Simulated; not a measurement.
The cell is COD entry 4124013, as deposited and not checked against the literature; nothing was relaxed.

A run of the program printed the following.

```
hamiltonian.pseudopotentials.datasets: crystal makes datasets for this crystal and solves the spheres of its atoms anew in each pass: cutoff 360.0 eV, the density's 1440.0 eV; for an error of 0.50 meV an atom under PBE, 2.0 meV for the cell; an energy difference from a run of another recipe may be off by several times the error for the cell, under r2SCAN by more, where some 0.1 meV an atom stays at smaller errors; H in spheres of 0.598 Å, 1 of its electrons in bands; Ga in spheres of 1.122 Å, 13 of its electrons in bands; Ge in spheres of 1.376 Å, 14 of its electrons in bands; Sr in spheres of 1.376 Å, 10 of its electrons in bands
Sr: output.efg is read without spin–orbit coupling, which moves field gradients at and beside such atoms by some per cent and up to a factor of two; PAW files take it under magnetization.noncollinear and magnetization.spin_orbit
Engine: dft
Pseudopotentials: kind: all_electron
Pseudopotential: Sr, paw, valence charge 10, recommended cutoff 360 eV (normal), Koelling and Harmon's equation, gaussian nucleus
Pseudopotential: Ga, paw, valence charge 13, recommended cutoff 360 eV (normal), Koelling and Harmon's equation, gaussian nucleus
Pseudopotential: Ge, paw, valence charge 14, recommended cutoff 360 eV (normal), Koelling and Harmon's equation, gaussian nucleus
Pseudopotential: H, paw, valence charge 1, recommended cutoff 360 eV (normal), Koelling and Harmon's equation, gaussian nucleus
Functional definition: PBE
  parameter kappa = 0.804
  parameter beta = 0.06672455060314922
  exchange = pbe_x(kappa = kappa, mu = beta*pi^2/3)
  correlation = pbe_c(beta = beta)
Crystal: 4 atoms, lattice volume = 76.712 Å³
Basis set: ecut = 360 eV, 1191 PW (Γ), exchange–correlation on 54×54×64 points (8 copies of the dense FFT grid, shifted against one another)
Bands: 23, of which v1, the nominal top of the filled ones, is band 19 counted from 1 (18 counted from 0)
Symmetry: 6 space group operations
Space group: P3m1 (ITA 156), of the structure as read, at distance tolerance 4.2e-5 Å
k-points: 40 of 294 (time reversal used)
Non-local potential: Sr, projectors of the file, l = 0: 2, l = 1: 2, l = 2: 2
Non-local potential: Ga, projectors of the file, l = 0: 1, l = 1: 1, l = 2: 2
Non-local potential: Ge, projectors of the file, l = 0: 1, l = 1: 1, l = 2: 2
Non-local potential: H, projectors of the file, l = 0: 1, l = 1: 1
PAW form: soft (Blöchl's): semilocal exchange-correlation on the pseudo side does not see the compensation charge
PAW one-centre angular grid: Sr, 110 points (default); XC on its mesh's 1893 points in the sphere
PAW one-centre angular grid: Ga, 590 points (default); XC on its mesh's 1849 points in the sphere
PAW one-centre angular grid: Ge, 590 points (default); XC on its mesh's 1911 points in the sphere
PAW one-centre angular grid: H, 110 points (default); XC on its mesh's 1987 points in the sphere
Initial density: superposition of atomic densities (neutral atoms: chi_scale 0, normalization atom)
Initial wavefunctions: pseudopotential atomic-orbital guess
Functional: x = pbe(κ = 0.804, μ = 0.2195149727645171), c = pbe(β = 0.06672455060314922)
iter 1 solved again at ethr=3.91e-3 eV; its pass at ethr=1.00e-1 eV (dr2=1.49e0 eV) is discarded
SCF iter   1: F=—  HF=-196553.435865 eV  |F-HF|=—  |Δ(HF+E_count)|=         —  Δρ=4.26e-2  dr2=1.47e0  ethr=3.91e-3  ⟨swp⟩=3.9  Hψ=4719  notcnv=0
preconditioner: auto → Resta (q_TF=auto, 2.427 Å⁻¹)  ε∞=3.1  [insulator: Δε(μ)=0.548 eV  Ē_g=17.624 eV  σ=0.030 eV  W_gap=1.00  n_scr=20 (ndim 8)  ℏωp=25.4 eV  f_vac=0.000  D(μ)=0.00/eV (n_scr^D=0)  ε∞_Penn≈3.1]
SCF iter   2: F=—  HF=-196553.112018 eV  |F-HF|=—  |Δ(HF+E_count)|=   3.24e-1  Δρ=2.05e-2  dr2=3.65e-1  ethr=3.88e-3  ⟨swp⟩=3.1  Hψ=2017  notcnv=0  defer=1
iter 3 solved again at ethr=3.24e-5 eV; its pass at ethr=9.61e-4 eV (dr2=1.23e-2 eV) is discarded
SCF iter   3: F=—  HF=-196553.043441 eV  |F-HF|=—  |Δ(HF+E_count)|=   6.86e-2  Δρ=4.19e-3  dr2=1.21e-2  ethr=3.24e-5  ⟨swp⟩=3.4  Hψ=4485  notcnv=0  defer=28
SCF iter   4: F=—  HF=-196553.042366 eV  |F-HF|=—  |Δ(HF+E_count)|=   1.07e-3  Δρ=2.01e-3  dr2=2.50e-3  ethr=3.17e-5  ⟨swp⟩=3.5  Hψ=2284  notcnv=0  defer=6
SCF iter   5: F=—  HF=-196553.045808 eV  |F-HF|=—  |Δ(HF+E_count)|=   3.44e-3  Δρ=6.98e-4  dr2=3.47e-4  ethr=6.59e-6  ⟨swp⟩=3.1  Hψ=2206  notcnv=0  defer=2
SCF iter   6: F=—  HF=-196553.046020 eV  |F-HF|=—  |Δ(HF+E_count)|=   2.11e-4  Δρ=2.68e-4  dr2=6.01e-5  ethr=9.13e-7  ⟨swp⟩=3.0  Hψ=1898  notcnv=0  defer=1
SCF iter   7: F=—  HF=-196553.046008 eV  |F-HF|=—  |Δ(HF+E_count)|=   1.19e-5  Δρ=7.37e-5  dr2=4.63e-6  ethr=1.58e-7  ⟨swp⟩=3.1  Hψ=1980  notcnv=0  defer=1
SCF iter   8: F=—  HF=-196553.046009 eV  |F-HF|=—  |Δ(HF+E_count)|=   8.77e-7  Δρ=1.47e-5  dr2=1.49e-7  ethr=1.22e-8  ⟨swp⟩=3.1  Hψ=2342  notcnv=0
SCF iter   9: F=-196553.046009 eV  HF=-196553.046009 eV  |F-HF|=1.13e-8  |Δ(HF+E_count)|=   1.87e-7  Δρ=4.68e-6  dr2=1.90e-8  ethr=3.93e-10  ⟨swp⟩=3.1  Hψ=1930  notcnv=0
SCF 1 converged in 9 iterations: F = -196553.046008 eV  dr2 = 1.90e-8
  Residual-converged pass: ⟨swp⟩=4.0  Hψ=2257  notcnv=0  max |occ|·‖R‖ = 6.1e-6 eV (tolerance 6.7e-6 eV)  dr2=1.91e-8  dr2_onsite=1.00e-8  max |Δocc| = 7.9e-10
  greatest PAW one-centre occupation: 1.000 electrons in one spin orbital (limit 2), on the Ge atom at site 2 (counted from 0), in its partial waves of l = 2
NSCF: frozen V_eff on 65 k-points
SCF converged after 9 iterations
Free energy (F): -196553.046008 eV
Harris-Foulkes:  -196553.046008 eV  (|F-HF|=1.13e-8)
Internal energy: -196553.046007 eV  (E = F + TS)
E sigma→0 (E₀):  -196553.046007 eV
Entropy (-TS):   -0.000001 eV (-0.000 meV/atom)
Past the cutoff: the bands carry plane waves up to 1.75 times it, of which those up to 1.5 times it add -0.000218 eV an atom, each by itself; the spheres take 0.000281 eV an atom off the energy for waves past 1.75 times it
By the cutoff:   a pressure is off by up to 0.007 GPa (1.2 times the spheres' own share and the shells' term, over an atom's volume, and 0.004 GPa: a bound that held against runs at twice the plane waves)
Past the cutoffs: a stress includes 0.0019 GPa for waves and charges beyond them, in addition to the slope of what the spheres take
In the spheres:  the bands' charges fall short by 2.6e-6 e at most (sound up to 1e-3)
Fermi energy:    10.522443 eV
--- Per-component energies (eV) ---
  The terms above E_closure are by the made datasets' own strengths, without shells solved beside the bands.
--- Forces (eV/Å), atoms counted from 1 ---
  atom   1  Sr    -0.00000000     0.00000000     0.03466329
  atom   2  Ga     0.00000000     0.00000000    -0.10835892
  atom   3  Ge     0.00000000    -0.00000000    -0.10091858
  atom   4  H     -0.00000000    -0.00000000     0.17463102
  max |Σ_I F_I| component: 1.68e-5 eV/Å
--- Stress (GPa, compression-positive) ---
        1.409554       0.000000       0.000000
        0.000000       1.409554       0.000000
        0.000000       0.000000       1.277492
  P = ⅓ Tr σ = 1.3655 GPa (13.655 kbar)
--- PAW observables at the nuclei: V_zz in 10²¹ V/m², potentials from the cell's mean, atoms counted from 1 ---
  atom   1  Sr V_zz =    +3.203039   η = 0.0000   by run symmetry: allowed
            electrostatic potential = -5509.065422 V   contact ρ = 401135.264426 e/Å³
  atom   2  Ga V_zz =    +3.848432   η = 0.0000   by run symmetry: allowed
            electrostatic potential = -4131.562415 V   contact ρ = 187489.781422 e/Å³
  atom   3  Ge V_zz =    -6.902182   η = 0.0000   by run symmetry: allowed
            electrostatic potential = -4322.589866 V   contact ρ = 210322.356904 e/Å³
  atom   4  H  V_zz =    +0.379812   η = 0.0000   by run symmetry: allowed
            electrostatic potential = -44.219483 V   contact ρ = 2.858198 e/Å³
--- Band table (eV; the first three rows and the last of 40) ---
  k-point 0: bands = ["-25.0637", "-13.6146", "-13.6146", "-13.5600", "-13.5600", "-13.5493", "-7.1874", "-7.0084", "-7.0084", "-4.6477", "-4.5753", "-4.5753", "-4.5378", "-4.5378", "-0.2120", "5.3812", "8.5358", "9.7055", "9.7055", "11.0042", "13.7068"]
  k-point 1: bands = ["-25.0635", "-13.6145", "-13.6145", "-13.5600", "-13.5600", "-13.5492", "-7.2042", "-7.0077", "-7.0077", "-4.6460", "-4.5758", "-4.5758", "-4.5376", "-4.5376", "-0.0887", "4.9506", "8.9325", "9.8078", "9.8078", "11.1141", "13.0794"]
  k-point 2: bands = ["-25.0630", "-13.6145", "-13.6145", "-13.5602", "-13.5602", "-13.5490", "-7.2373", "-7.0063", "-7.0063", "-4.6428", "-4.5766", "-4.5766", "-4.5371", "-4.5371", "0.1918", "4.2163", "9.6833", "10.0563", "10.0563", "11.1322", "12.4145"]
  k-point 39: bands = ["-25.0485", "-13.6144", "-13.6128", "-13.5614", "-13.5604", "-13.5463", "-7.1993", "-7.1775", "-7.1273", "-4.6145", "-4.5923", "-4.5625", "-4.5372", "-4.5307", "2.0515", "3.3443", "6.0964", "7.2991", "8.8798", "12.8682", "13.8817"]
```

The cell and starting positions:

```
CELL_PARAMETERS angstrom
4.22210 0.00000 0.00000
-2.11105 3.65645 0.00000
0.00000 0.00000 4.96910
ATOMIC_POSITIONS crystal
Sr 0.00000 0.00000 0.00000
Ga 0.66667 0.33333 0.55850
Ge 0.33333 0.66667 0.44020
H 0.66667 0.33333 0.90560
```

Parts of the input that the log doesn't repeat:

```yaml
  band_path:
    path:
      - [0.0, 0.0, 0.0]
      - [0.5, 0.0, 0.0]
      - [0.3333333333, 0.3333333333, 0.0]
      - [0.0, 0.0, 0.0]
      - [0.0, 0.0, 0.5]
      - [0.5, 0.0, 0.5]
      - [0.3333333333, 0.3333333333, 0.5]
      - [0.0, 0.0, 0.5]
      - [0.5, 0.0, 0.5]
    npoints: 8
output:
  forces: true
  stress: true
  eigenvalues: true
  efg: { contact_densities: true }
```

(1) Write the input that produced this log.

Results:

(1) 
```yaml
crystal:
  lattice:
    - [4.2221017938, 0.0, 0.0]
    - [-2.1110508969, 3.6564474108, 0.0]
    - [0.0, 0.0, 4.9691]
  atoms:
    - { symbol: Sr, position: [0.0, 0.0, 0.0] }
    - { symbol: Ga, position: [0.6666666667, 0.3333333333, 0.5585] }
    - { symbol: Ge, position: [0.3333333333, 0.6666666667, 0.4402] }
    - { symbol: H, position: [0.6666666667, 0.3333333333, 0.9056] }
kpoints:
  mp_grid: { grid: [7, 7, 6] }
  band_path:
    path:
      - [0.0, 0.0, 0.0]
      - [0.5, 0.0, 0.0]
      - [0.3333333333, 0.3333333333, 0.0]
      - [0.0, 0.0, 0.0]
      - [0.0, 0.0, 0.5]
      - [0.5, 0.0, 0.5]
      - [0.3333333333, 0.3333333333, 0.5]
      - [0.0, 0.0, 0.5]
      - [0.5, 0.0, 0.5]
    npoints: 8
scf:
  occupations: { method: fermi_dirac, width: 0.03 }
hamiltonian:
  xc: pbe
  pseudopotentials: { kind: all_electron, datasets: crystal }
output:
  forces: true
  stress: true
  eigenvalues: true
  efg: { contact_densities: true }
```
This is the input that was run; digits and keys that the log doesn't show could differ in an equivalent one.

Run time: the run behind this (4 atoms in its input) needed 38 s of wall time on one thread (processor not recorded). The program was a development build.
